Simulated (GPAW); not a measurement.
Input of a GPAW 26.7.0 run:

File run.py:

```python
from ase.dft.bandgap import bandgap
from ase.io import read, write
from ase.units import GPa
from gpaw import GPAW, PW, setup_paths

setup_paths.insert(0, '.')

atoms = read('NbIr.xyz')

calc = GPAW(mode=PW(600),
            xc='BLYP',
            kpts={'size': (9, 9, 7), 'gamma': True},
            occupations={'name': 'fermi-dirac', 'width': 0.05},
            nbands=27,
            convergence={'density': 1e-05, 'energy': 1e-05},
            eigensolver='davidson',
            maxiter=150,
            txt='gpaw.txt')
atoms.calc = calc
energy = atoms.get_potential_energy()
forces = atoms.get_forces()
stress = atoms.get_stress()
calc.write('gs.gpw')
write('result.traj', atoms)
print(f'Energy: {energy:.6f} eV')
print('Forces (eV/A):')
print(forces.round(4))
print('Stress (GPa):', (stress / GPa).round(3))
print('Fermi level:', round(calc.get_fermi_level(), 4), 'eV')
print(f'Gap: {bandgap(calc)[0]:.4f} eV, direct: {bandgap(calc, direct=True)[0]:.4f} eV')
```

The input NbIr.xyz:

```xyz
2
Lattice="2.8503474350 0.0000000000 0.0000000000 0.0000000000 2.8503474350 0.0000000000 0.0000000000 0.0000000000 3.8610000000" Properties=species:S:1:pos:R:3 pbc="T T T"
Ir     0.0000000000      0.0000000000      0.0000000000
Nb     1.4251737175      1.4251737175      1.9305000000
```

Potentials or basis: PAW data sets generated in the run's folder for this functional, pw.

The run is started by

```console
$ gpaw-setup -f BLYP Ir Nb
$ OMP_NUM_THREADS=1 python run.py
```

(1) Estimate the band gap on the k mesh.

(2) Estimate the pressure.

Answers

(1) none (metal or under the smearing width).

(2) 15.6 GPa.

Time and hardware: a run of the BLYP single point behind this (2 atoms in its input) took 44 s on one thread of Arm Neoverse V1. The host was shared, so the time is rough.
